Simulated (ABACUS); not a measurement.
Write the native input for ABACUS 3.10.1 that does the following.

```yaml
Task: single point
Functional: PBE
Potentials_or_basis: PseudoDojo NC SR 0.4.1 PBE standard
Cutoff: 1361 eV
Density_cutoff: 5442 eV
Basis: TZDP LCAO (the cutoffs set its grid)
k_mesh: 9 × 9 × 9
Occupations: fermi-dirac, width 0.05 eV
Spin: no spin polarisation
Radial_cutoff_of_the_potentials_pseudo_rcut: 7 bohr
Orbital_files: Mo Mo_confined-atom_7au_4s3p3d1f.orb, N N_confined-atom_6au_3s3p2d1f.orb
SCF_threshold_on_the_density: 1e-07
Max_SCF_steps: 100
Eigensolver: genelpa
Mixing: broyden
Mixing_share: 0.7
Symmetry_key: 1
```

Mo2N:

```
Mo N
1.0
    -2.10000    2.10000    4.00000
     2.10000   -2.10000    4.00000
     2.10000    2.10000   -4.00000
Mo N
4 2
Direct
  0.74200 0.74200 0.00000
  0.49200 0.99200 0.50000
  0.00800 0.50800 0.50000
  0.25800 0.25800 0.00000
  0.75000 0.25000 0.50000
  0.00000 0.00000 0.00000
```

One way to write it, as run:

INPUT

```
INPUT_PARAMETERS
suffix              Mo2N
calculation         scf
basis_type          lcao
pseudo_dir          ./
orbital_dir         ./
symmetry            1
dft_functional      pbe
ecutwfc             100
pseudo_rcut         7
nspin               1
nbands              40
ks_solver           genelpa
smearing_method     fd
smearing_sigma      0.00367493
scf_thr             1e-07
scf_nmax            100
mixing_type         broyden
mixing_beta         0.7
cal_force           1
cal_stress          1
out_mul             1
```

STRU

```
ATOMIC_SPECIES
Mo 95.9500 Mo.upf
N 14.0070 N.upf

NUMERICAL_ORBITAL
Mo_confined-atom_7au_4s3p3d1f.orb
N_confined-atom_6au_3s3p2d1f.orb

LATTICE_CONSTANT
1.8897261246

LATTICE_VECTORS
-2.1000000000 2.1000000000 4.0000000000
2.1000000000 -2.1000000000 4.0000000000
2.1000000000 2.1000000000 -4.0000000000

ATOMIC_POSITIONS
Direct

Mo
0.0
4
0.7420000000 0.7420000000 0.0000000000 1 1 1
0.4920000000 0.9920000000 0.5000000000 1 1 1
0.0080000000 0.5080000000 0.5000000000 1 1 1
0.2580000000 0.2580000000 0.0000000000 1 1 1

N
0.0
2
0.7500000000 0.2500000000 0.5000000000 1 1 1
0.0000000000 0.0000000000 0.0000000000 1 1 1
```

KPT

```
K_POINTS
0
Gamma
9 9 9 0 0 0
```

Potentials or basis: PseudoDojo NC SR 0.4.1 PBE standard, TZDP LCAO (the cutoffs set its grid).

Command:

```sh
$ OMP_NUM_THREADS=1 mpirun -np 4 abacus > log
```

It gave:

The pressure is 11.5 GPa and the largest force is 0.460 eV/Å. The band gap on the k mesh is none (metal or under the smearing width). The mulliken charges are Mo +0.51, +0.34; N -0.85 e.

Caveat: the atomic orbitals were generated for these runs and aren't a published set; Mulliken charges move with the basis; the basis of atomic orbitals isn't converged, which shifts pressures, moduli and gaps.

It took 34 s on 4 MPI ranks on AMD EPYC 9R45 96-Core Processor (Zen 5) (shared host), peak memory 0.88 GiB a rank.
